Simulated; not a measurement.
A run of the program:

The input input.yaml:

```yaml
crystal:
  lattice:
    - [4.25, -1.584, 0.0]
    - [4.25, 1.584, 0.0]
    - [-3.6613405039, 0.0, 6.5065921737]
  atoms:
    - { symbol: W, position: [0.1582, 0.1582, 0.7065] }
    - { symbol: W, position: [0.8418, 0.8418, 0.2935] }
    - { symbol: P, position: [0.4012, 0.4012, 0.6032] }
    - { symbol: P, position: [0.5988, 0.5988, 0.3968] }
    - { symbol: P, position: [0.862, 0.862, 0.9759] }
    - { symbol: P, position: [0.138, 0.138, 0.0241] }
hamiltonian:
  xc: pbesol
  pseudopotentials: { kind: paw }
kpoints:
  mp_grid: { grid: [9, 9, 4] }
  band_path:
    path:
      - [[0.5, 0.5, -0.5], [0.0, 0.0, 0.0], [0.0, 0.0, 0.5]]
      - [[0.5, 0.5, 0.0], [0.0, 0.0, 0.0], [0.0, -0.5, 0.0]]
      - [[0.5, 0.0, -0.5], [0.0, 0.0, 0.0], [0.0, -0.5, 0.5]]
      - [[0.5, 0.0, 0.0], [0.0, 0.0, 0.0]]
    npoints: 14
scf:
  occupations: { method: fermi_dirac, width: 0.05 }
  n_extra_bands: 15
output:
  forces: true
  stress: true
  eigenvalues: true
  fatbands: true
```

Potentials or basis: built-in PAW.

The run is started by

```bash
$ dft run input.yaml --threads 2 --pin off --max-ram 5632MiB --backend cpu --events-out ev --progress --plain --runs-dir out
```

Hardware: 2 threads of AMD EPYC 7R43 64-Core Processor (Zen 3) (shared host).

Task: How long does it take, and how much memory?

Result: Wall time 29 s on 2 threads of AMD EPYC 7R43 64-Core Processor (Zen 3), on a shared host, peak memory 0.56 GiB. Counts: scf iterations 6, plane waves 1737, k points 95, bands 39.
